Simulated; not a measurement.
**Will it converge? Ni**

We look at Ni: an experimental structure (space group Fm-3m), with 1 atom per cell. The computed pressure is over 10 GPa in size, so the cell is far from the computed equilibrium volume. Source: COD entry 2102266, which need not be the ambient phase.

```
Ni
1.0
     0.00000    1.77105    1.77105
     1.77105    0.00000    1.77105
     1.77105    1.77105    0.00000
Ni
1
Direct
  0.00000 0.00000 0.00000
```

Atoms are numbered from 1 in the order listed.

Method: DFT, r2SCAN, PAW, plane waves, scalar-relativistic (development build ahead of 0.2.0).

- Plane-wave cutoff: 500 eV
- k-point mesh: 13×13×13 (Γ-centred)
- Occupations: Gaussian smearing, 0.05 eV
- Spin: off

The starting density is a sum of atomic densities corrected by a trained network, so it is already close to self-consistency.

Spin is off, though the compound may be magnetic.

Default run: converged in 8 iterations, with no gap on the k-mesh. The search for lower states is off, and runs that name a mixer don't switch to direct minimisation.

Problem. Outcome with linear mixing, β 0.2, no preconditioner (limit 80 iterations)?

Solution. Converged in 26 iterations: the same free energy, pressure -13.2 GPa against -13.3.

Problem. Outcome with Gaussian smearing, width 1.2 eV (limit 80 iterations)?

Solution. Converged in 9 iterations: free energy shifted by -601 meV/atom, zero-width estimate shifted by -133 meV/atom, so these numbers say nothing of the material, pressure -6.9 GPa against -13.3.

Problem. What happens with cutoff 350 eV (limit 80 iterations)?

Solution. Converged in 7 iterations: free energy shifted by +17.0 meV/atom, pressure -13.2 GPa against -13.3.

Problem. What happens with linear mixing, β 0.5, no preconditioner (limit 80 iterations)?

Solution. Not converged after 80 iterations. The run falls into a cycle of 2 steps and the residual stays around 1e+02 eV: the energy estimate swings by 4.8 eV, as each step overshoots and the next one undoes it.

Cost: 5 timed runs behind this (1 unconverged or failed) lasted 1 to 14 s of wall time each (median 1.9 s), on 2 threads of Arm Neoverse V1. Launch command: `dft run input.yaml --threads 2 --pin off --max-ram 5120MiB --backend cpu --events-out ev --progress --plain --runs-dir out`. The hosts were shared, so the times are rough.
